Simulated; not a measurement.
## SiO2: 17O nuclear quadrupole resonance

Cell: a Materials Project structure (computed, not necessarily an observed phase), taken as it stands.

Space group P3_221 (No. 154); a = 4.9166, c = 5.4316 Å, γ = 120.00°.

| site | Wyckoff | site symmetry | x | y | z |
| --- | --- | --- | --- | --- | --- |
| Si | 3a | .2. | 0.0000 | 0.4688 | 0.3333 |
| O | 6c | 1 | 0.1445 | 0.7314 | 0.5478 |

One atom of each set is listed.

Level of theory: DFT, PBE, plane waves and PAW, scalar-relativistic, 420 eV cutoff, Γ-centred 6×6×5 k-points, Fermi–Dirac smearing 0.01 eV.

17O: I = 5/2, Q = -25.58 mb (year-2017 value). Static lattice, zero field.

**Question.** Predict the zero-field 17O lines of each site.

**Answer.** For I = 5/2 and η = 0 the lines are 3|C_Q|/20 and twice that; η pulls their ratio below 2.

| site | atoms | V_zz (10²¹ V/m²) | C_Q (MHz) | η | line frequencies (MHz) |
| --- | --- | --- | --- | --- | --- |
| O | 6 | 9.25 | -5.72 | 0.20 | 0.896, 1.70 |

At O V_zz runs parallel to the line that joins its two neighbours (within 1°).

The calculated pressure of 6 GPa (PBE) comes partly from the unrelaxed atoms: it is 2.1 GPa once they are relaxed in the same cell. The largest force is 0.3 eV/Å, so the atoms aren't at the calculated equilibrium and relaxing them would move these values.

The run took 16 s of wall time (16 s of CPU time) and 0.37 GiB at its peak, on 1 thread of Arm Neoverse V1 (aarch64; 28 cores open to the job, memory cap 3.0 GiB, no GPU), a shared host with a load of 0.9 a core.
